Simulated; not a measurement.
SiO2: hydrostatic pressure series

Method: DFT r2SCAN, scalar-relativistic, plane waves, PAW. Settings: 500 eV cutoff, 4×6×6 k-mesh, Gaussian smearing of 0.02 eV, no spin polarisation.

Reference structure (relaxed):

```
CELL_PARAMETERS angstrom
8.29141 0.00000 0.00000
0.00000 4.39672 2.48868
0.00000 -4.39672 2.48868
ATOMIC_POSITIONS crystal
Si 0.93733 0.66901 0.33997
Si 0.43733 0.33997 0.66901
Si 0.56267 0.66901 0.33997
Si 0.06267 0.33997 0.66901
O 0.00000 0.60311 0.60311
O 0.54209 0.03148 0.46370
O 0.25000 0.26256 0.57687
O 0.45791 0.46370 0.03148
O 0.75000 0.57687 0.26256
O 0.04209 0.46370 0.03148
O 0.50000 0.60311 0.60311
O 0.95791 0.03148 0.46370
```

Cell and atoms are relaxed at each pressure within the symmetry of the start, at zero temperature, so transitions that lower the symmetry aren't seen. The k-mesh given is that at zero pressure and may differ at others. a, b and c are the lengths of the cell vectors above. Gaps are generalised Kohn–Sham gaps over the whole zone.

| P (GPa) | V (Å³/atom) | V/V0 | a (Å) | b (Å) | c (Å) |
| --- | --- | --- | --- | --- | --- |
| -2 | 16.54 | 1.094 | 8.504 | 5.198 | 5.198 |
| 0 | 15.12 | 1.000 | 8.291 | 5.052 | 5.052 |
| 2 | 14.08 | 0.931 | 8.145 | 4.936 | 4.936 |
| 5 | 13.01 | 0.861 | 7.990 | 4.815 | 4.815 |
| 10 | 11.88 | 0.785 | 7.819 | 4.686 | 4.686 |
| 20 | 10.57 | 0.699 | 7.619 | 4.555 | 4.555 |

(1) What bulk modulus and pressure derivative fit these points?

(2) Which cell vector or vectors give way most up to 20 GPa?

(3) What does pressure do to the gap?

## Answers

(1) A third-order Birch–Murnaghan fit gives B0 = 24 GPa and B0' = 4.5.

(2) b and c: the changes are a -8.1 %, b -9.8 %, c -9.8 %.

(3) The gaps are 6.14 eV at -2 GPa, 6.41 eV at 0 GPa, 6.63 eV at 2 GPa, 6.85 eV at 5 GPa, 7.05 eV at 10 GPa, 7.07 eV at 20 GPa.

This form isn't the usual stable structure of the compound.

Cost: 11 of the runs behind this (inputs of 12 atoms) took 53 s to 5.8 min of wall time each (median 2.1 min), on 2 threads of various AMD EPYC and Intel Xeon processors. Among them: r2SCAN cell relaxation, 1.8 min. Launch command: `dft run input.yaml --threads 2 --pin off --max-ram 5120MiB --backend cpu --events-out ev --progress --plain --runs-dir out`. The hosts were shared, so the times are rough. The program was a development build.
